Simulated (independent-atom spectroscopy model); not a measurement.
# Zn₁₃Fe: electron backscattering and penetration

Material: Zn₁₃Fe, density 7.328 g/cm³ (from a cell in the Crystallography Open Database). Monte Carlo simulation with 6000 electron tracks, free-atom Dirac elastic cross sections and the Joy-Luo stopping power; no straggling, secondaries or channelling.

Beam tilt 45° from the normal.

```csv
beam (keV),backscatter coefficient,mean exit energy / beam energy,depth holding 99 % of tracks (nm),median deposition depth (nm),radius holding 90 % of exits (nm)
5,0.40,0.72,120,34,75
25,0.41,0.75,1700,490,1000
30,0.42,0.75,2300,660,1400
```

Run: 1.4 s of CPU time on 1 thread of Intel(R) Xeon(R) Processor @ 2.60GHz (shared host), peak memory 0.87 GiB.
